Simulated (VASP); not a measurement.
# SnS2 (Berndtite-2T) (P-3m1) in VASP: further runs

One crystal, SnS2 (Berndtite-2T), is run at these levels: HSE06, PBE; tasks: single point.

Program: VASP 6.6.1. These are calculated values, not measurements. Logs are shortened: lines on timing, memory, paths and dates and some standing lists are left out, and cuts for length are marked.

### 1 The structure

It takes space group P-3m1 (No. 164, trigonal). Conventional cell: a = 3.639 Å, b = 3.639 Å, c = 5.868 Å, α = 90.00°, β = 90.00°, γ = 120.00°. Sn (site symmetry -3m) is surrounded by 6 S at 2.56 Å. Around S (site symmetry 3m) lie 3 Sn at 2.56 Å.

### 2 Single point, HSE06

The input, POSCAR:

```
SnS2
1.0
    3.6390000000      0.0000000000      0.0000000000
   -1.8195000000      3.1514664444      0.0000000000
    0.0000000000      0.0000000000      5.8680000000
Sn S
1 2
Direct
    0.0000000000      0.0000000000      0.0000000000
    0.6666666667      0.3333333333      0.7500000000
    0.3333333333      0.6666666667      0.2500000000
```

The input, INCAR.step1:

```
SYSTEM = SnS2
PREC = Accurate
ENCUT = 520
EDIFF = 1E-5
ISMEAR = 0
SIGMA = 0.01
LREAL = .FALSE.
LASPH = .TRUE.
NELM = 100
ALGO = Normal
ISIF = 2
LWAVE = .TRUE.
LCHARG = .FALSE.
NKRED = 1
NBANDS = 21
GGA = PE
```

The input, INCAR.step2:

```
SYSTEM = SnS2
PREC = Accurate
ENCUT = 520
EDIFF = 1E-6
ISMEAR = 0
SIGMA = 0.01
LREAL = .FALSE.
LASPH = .TRUE.
NELM = 100
ALGO = Normal
ISIF = 2
LWAVE = .FALSE.
LCHARG = .FALSE.
GGA = PE
LHFCALC = .TRUE.
HFSCREEN = 0.2
PRECFOCK = Fast
NKRED = 1
NBANDS = 21
ISTART = 1
```

The input, KPOINTS:

```
regular mesh
0
G
  5 5 3
  0 0 0
```

Potentials or basis: VASP PAW PBE potentials, release 64 (Sn_d, S).

Command:

```bash
cat potpaw_PBE.64/Sn_d/POTCAR potpaw_PBE.64/S/POTCAR > POTCAR
cp INCAR.step1 INCAR
mpirun -np 1 vasp_std > vasp.out
cp INCAR.step2 INCAR
mpirun -np 1 vasp_std > vasp.out
```

OUTCAR:

```text
SYSTEM = SnS2
   PREC = Accurate
   ENCUT = 520
   EDIFF = 1E-6
   ISMEAR = 0
   LREAL = .FALSE.
   LASPH = .TRUE.
   NELM = 100
   ISIF = 2
   GGA = PE
   LHFCALC = .TRUE.
   HFSCREEN = 0.2
   PRECFOCK = Fast
   NKRED = 1
   ISTART = 1

 Found     12 irreducible k-points:

 Following reciprocal coordinates:
            Coordinates               Weight
  0.000000  0.000000  0.000000      1.000000
  0.200000  0.000000  0.000000      6.000000
  0.400000  0.000000  0.000000      6.000000
  0.200000  0.200000  0.000000      6.000000
  0.400000  0.200000  0.000000      6.000000
  0.000000  0.000000  0.333333      2.000000
   k-points           NKPTS =     12   k-points in BZ     NKDIM =     75   number of bands    NBANDS=     21
   number of dos      NEDOS =    301   number of ions     NIONS =      3
   total plane-waves  NPLWV =  37632
   dimension x,y,z NGX =    28 NGY =   28 NGZ =   48
   dimension x,y,z NGXF=    56 NGYF=   56 NGZF=   96
   ions per type =               1   2
   NGX,Y,Z   is equivalent  to a cutoff of  12.79, 12.79, 13.60 a.u.
   NGXF,Y,Z  is equivalent  to a cutoff of  25.58, 25.58, 27.20 a.u.
 SYSTEM =  SnS2
   PREC   = accura    normal or accurate (medium, high low for compatibility)
   ISTART =      1    job   : 0-new  1-cont  2-samecut
   ICHARG =      0    charge: 1-file 2-atom 10-const
   ISPIN  =      1    spin polarized calculation?
   LNONCOLLINEAR =      F non collinear calculations
   LSORBIT =      F    spin-orbit coupling
   LASPH  =      T    aspherical Exc in radial PAW
   ENCUT  =  520.0 eV  38.22 Ry    6.18 a.u.   6.77  6.77 10.91*2*pi/ulx,y,z
   NELM   =    100;   NELMIN=  2; NELMDL=  0     # of ELM steps
   EDIFF  = 0.1E-05   stopping-criterion for ELM
   LREAL  =      F    real-space projection
   EDIFFG = 0.1E-04   stopping-criterion for IOM
   NSW    =      0    number of steps for IOM
   IBRION =     -1    ionic relax: 0-MD 1-quasi-New 2-CG
   NFREE  =      0    steps in history (QN), initial steepest desc. (CG)
   ISIF   =      2    stress and relaxation
   ISYM   =      3    0-nonsym 1-usesym 2-fastsym
   POTIM  = 0.5000    time-step for ionic-motion
   TEBEG  =    0.0;   TEEND  =   0.0 temperature during run
   PSTRESS=    0.0 pullay stress
   NELECT =      26.0000    total number of electrons
   NUPDOWN=      -1.0000    fix difference up-down
   EMIN   =  10.00;   EMAX   =-10.00  energy-range for DOS
   EFERMI =   0.00;   METHOD = LEGACY
   ISMEAR =     0;   SIGMA  =   0.01  broadening in eV -4-tet -1-fermi 0-gaus
   EFERMI_NEDOS =   21; number of points for ismear=-14 and -15
   IALGO  =     38    algorithm
   IMIX   =      1    mixing-type and parameters
     AMIX     =   0.40;   BMIX     =  1.00
     AMIX_MAG =   1.60;   BMIX_MAG =  1.00
  volume/ion in A,a.u.               =      22.43       151.38
  Fermi-wavevector in a.u.,A,eV,Ry     =   1.192352  2.253218 19.343434  1.421702
  Thomas-Fermi vector in A             =   2.328392
   LORBIT       =      0    0 simple, 1 ext, 2 COOP (PROOUT), +10 PAW based schemes
   GGA     = PE    functional components
   LHFCALC =     T    Hartree Fock is set to
   PRECFOCK=fast      Normal, Fast or Accurate (Low or Medium for compatibility)
   ENCUT4O =  -1.0   cutoff for four orbital integrals eV
   NKREDX  =     1    reduce k-point grid by
   NKREDY  =     1    reduce k-point grid by
   NKREDZ  =     1    reduce k-point grid by
   AEXX    =    0.2500 exact exchange contribution
   HFSCREEN=    0.2000 screening length (either q_TF or 0.3 A-1)
   HFSCREENC=   0.2000 screening length for correlation (either q_TF or 0.3 A-1)
   ENCUTFOCK=  -1.0 apply spherical cutoff to Coloumb kernel
   IVDW    =     0    specifies the selected vdW correction
   LEPSILON=     F    determine dielectric tensor
   LRPA    =     F    only Hartree local field effects (RPA)
 non-spin polarized calculation
 Gauss-broadening in eV      SIGMA  =   0.01
  energy-cutoff  :      520.00
  volume of cell :       67.30
 maximum number of plane-waves:      1834
 NGX is ok and might be reduce to    28
  NGX = 16; NGY = 16; NGZ = 28

 number of electron      26.0000007 magnetization

 Free energy of the ion-electron system (eV)
  ---------------------------------------------------
  ext. energy  EPLUGINS =         0.00000000
  ---------------------------------------------------
  free energy    TOTEN  =       -16.21154227 eV

  energy without entropy =      -16.21154227  energy(sigma->0) =      -16.21154227

 E-fermi :   4.1999     XC(G=0):  -8.0033

 val. band max:        4.1369772469   @ k =   0.0000   0.0000   0.0000
 cond. band min:       6.5294874413   @ k =   0.0000   0.4000   0.3333
 fundamental gap:      2.3925101944
 Fermi energy:         4.1998964259

 k-point     1 :       0.0000    0.0000    0.0000
  band No.  band energies     occupation
      1     -18.7345      2.00000
      2     -18.7345      2.00000
      3     -18.6695      2.00000
      4     -18.6429      2.00000
      5     -18.6429      2.00000
      6     -11.0654      2.00000
[... 13 lines left out ...]
     20      14.9216      0.00000
     21      16.1666      0.00000

 k-point     2 :       0.2000    0.0000    0.0000
  band No.  band energies     occupation
      1     -18.7647      2.00000
      2     -18.7178      2.00000
      3     -18.6602      2.00000
      4     -18.6461      2.00000
      5     -18.6359      2.00000
      6     -10.5822      2.00000
[... 13 lines left out ...]
     20      15.3403      0.00000
     21      15.8095      0.00000

 k-point     3 :       0.4000    0.0000    0.0000
  band No.  band energies     occupation
      1     -18.8180      2.00000
      2     -18.7055      2.00000
      3     -18.6772      2.00000
      4     -18.6146      2.00000
      5     -18.6092      2.00000
      6      -9.3694      2.00000
[... 13 lines left out ...]
     20      16.2197      0.00000
     21      17.8207      0.00000

 k-point     4 :       0.2000    0.2000    0.0000
  band No.  band energies     occupation
      1     -18.7895      2.00000
      2     -18.7228      2.00000
      3     -18.6597      2.00000
      4     -18.6422      2.00000
      5     -18.6111      2.00000
      6      -9.7058      2.00000
[... 13 lines left out ...]
     20      16.1282      0.00000
     21      16.8950      0.00000

 k-point     5 :       0.4000    0.2000    0.0000
  band No.  band energies     occupation
      1     -18.8001      2.00000
      2     -18.7330      2.00000
      3     -18.6617      2.00000
      4     -18.6189      2.00000
      5     -18.6121      2.00000
      6      -8.7068      2.00000
[... 13 lines left out ...]
     20      15.7379      0.00000
     21      18.1934      0.00000

 k-point     6 :       0.0000    0.0000    0.3333
  band No.  band energies     occupation
      1     -18.7345      2.00000
      2     -18.7345      2.00000
      3     -18.6694      2.00000
      4     -18.6430      2.00000
      5     -18.6430      2.00000
      6     -10.9243      2.00000
[... 13 lines left out ...]
     20      14.4438      0.00000
     21      15.2738      0.00000

 [... further k-points ...]

------------------------ aborting loop because EDIFF is reached ----------------------------------------

  FORCE on cell =-STRESS in cart. coord.  units (eV):
  Direction    XX          YY          ZZ          XY          YZ          ZX
  --------------------------------------------------------------------------------------
  -------------------------------------------------------------------------------------
  Total        0.4689938      0.4689938      0.2056290     -0.0000000      0.0000000      0.0000000
  in kB       11.1658774     11.1658774      4.8956475     -0.0000000      0.0000000      0.0000000
  external PRESSURE =       9.0758008 kB  Pullay stress =       0.0000000 kB

 VOLUME and BASIS-vectors are now :
 -----------------------------------------------------------------------------
  energy-cutoff  :      520.00
  volume of cell :       67.30
      direct lattice vectors                 reciprocal lattice vectors
     3.639000000  0.000000000  0.000000000     0.274800769  0.158656298  0.000000000
    -1.819500000  3.151466444  0.000000000     0.000000000  0.317312596  0.000000000
     0.000000000  0.000000000  5.868000000     0.000000000  0.000000000  0.170415815

 POSITION                                       TOTAL-FORCE (eV/Angst)
 -----------------------------------------------------------------------------------
      0.00000      0.00000      0.00000         0.000000      0.000000      0.000000
      1.81950      1.05049      4.40100        -0.000000      0.000000      0.272047
     -0.00000      2.10098      1.46700         0.000000     -0.000000     -0.272047
 -----------------------------------------------------------------------------------
    total drift:                               -0.000000      0.000000      0.000000

  FREE ENERGIE OF THE ION-ELECTRON SYSTEM (eV)
  ---------------------------------------------------
  free  energy   TOTEN  =       -16.2115422685 eV

  energy  without entropy=      -16.2115422685  energy(sigma->0) =      -16.21154227
```

OUTCAR.step1:

```text
SYSTEM = SnS2
   PREC = Accurate
   ENCUT = 520
   EDIFF = 1E-5
   ISMEAR = 0
   LREAL = .FALSE.
   LASPH = .TRUE.
   NELM = 100
[... 256 lines left out ...]
      0.00000      0.00000      0.00000         0.000000      0.000000      0.000000
      1.81950      1.05049      4.40100        -0.000000      0.000000     -0.214268
     -0.00000      2.10098      1.46700         0.000000     -0.000000      0.214268
 -----------------------------------------------------------------------------------
    total drift:                               -0.000000     -0.000000     -0.000000

  FREE ENERGIE OF THE ION-ELECTRON SYSTEM (eV)
  ---------------------------------------------------
  free  energy   TOTEN  =       -13.1166094819 eV

  energy  without entropy=      -13.1166094819  energy(sigma->0) =      -13.11660948
```

Run time: 9.2 min. Hardware: 1 thread of Intel Xeon 6975P-C (Granite Rapids), shared host; peak memory 0.29 GiB.

The run converged, but some of its settings lie outside the range that counts as converged, so its numbers aren't taken as properties of the crystal.

Results:

| Item | Value |
| --- | --- |
| Free energy | -16.2115 eV |
| Pressure | 0.9 GPa |
| Largest force | 0.272 eV/Å |
| Band gap on the k mesh | 2.39 eV, indirect (least direct gap 2.90 eV) |

Caveat: the PAW data sets were made with another functional, which shifts forces and pressure a little; spin-orbit coupling is left out, which moves the levels of the heavy elements; an odd mesh through Γ misses points on the zone boundary, where band edges often lie; this functional lacks dispersion, which binds the layers, so the pressure and a relaxed spacing across them are unreliable.

### 3 Single point, PBE, spin-orbit coupling, no magnetisation

The input, INCAR:

```
SYSTEM = SnS2
  ALGO = Normal
  EDIFF = 1E-8
  ENCUT = 750
  GGA = PE
  GGA_COMPAT = .False.
  ISIF = 2
  ISMEAR = 0
  LASPH = .True.
  LCHARG = .False.
  LNONCOLLINEAR = .True.
  LORBIT = 11
  LREAL = .False.
  LSORBIT = .True.
  LWAVE = .False.
  MAGMOM = 0 0 0 0 0 0 0 0 0
  NBANDS = 42
  NELM = 100
  PREC = Accurate
  SIGMA = 0.02
```

The input, KPOINTS:

```
k-points
0
Gamma
  10 10 6
  0 0 0
```

POSCAR is that of step 2.

Potentials or basis: VASP PAW PBE potentials, release 64 (Sn_d, S).

Command:

```bash
cat potpaw_PBE.64/Sn_d/POTCAR potpaw_PBE.64/S/POTCAR > POTCAR
mpirun -np 1 vasp_ncl > vasp.out
```

Wall time 15 min (1 thread of Intel Xeon Platinum 8259CL at 2.50GHz (Skylake/Cascade Lake), shared host); peak memory 0.81 GiB.

The run converged. Its results:

- Free energy: -13.1846 eV
- Pressure: 4.2 GPa
- Largest force: 0.240 eV/Å
- Valence electrons inside the program's atomic spheres: Sn 12.23; S 3.71

Forces on the atoms (eV/Å):
```
Sn   0.000  0.000  0.000
S    0.000  0.000 -0.240
S    0.000  0.000  0.240
```

Stress tensor (GPa, compression positive):
```
4.29 0.00 0.00
0.00 4.29 0.00
0.00 0.00 3.97
```

Caveat: this functional lacks dispersion, which binds the layers, so the pressure and a relaxed spacing across them are unreliable.

### 4 Single point, PBE, spin-orbit coupling, no magnetisation

INCAR: that of step 3 with these lines changed.

```diff
@@ -2,4 +2,4 @@
   ALGO = Normal
-  EDIFF = 1E-8
-  ENCUT = 750
+  EDIFF = 1E-7
+  ENCUT = 650
   GGA = PE
```

The input, KPOINTS:

```
k-points
0
Gamma
  9 9 5
  0 0 0
```

POSCAR is that of step 3.

Command:

```bash
cat potpaw_PBE.64/Sn_d/POTCAR potpaw_PBE.64/S/POTCAR > POTCAR
mpirun -np 1 vasp_ncl > vasp.out
```

It took 13 min on 1 thread of Intel Xeon Platinum 8259CL at 2.50GHz (Skylake/Cascade Lake), shared host; peak memory 0.54 GiB.

These settings aren't checked as converged: the numbers below hold their error.

What came out:

```
Free energy                                           : -13.1845 eV
Pressure                                              : 4.2 GPa
Largest force                                         : 0.240 eV/Å
Valence electrons inside the program's atomic spheres : Sn 12.23; S 3.71
```

Caveat: this functional lacks dispersion, which binds the layers, so the pressure and a relaxed spacing across them are unreliable.
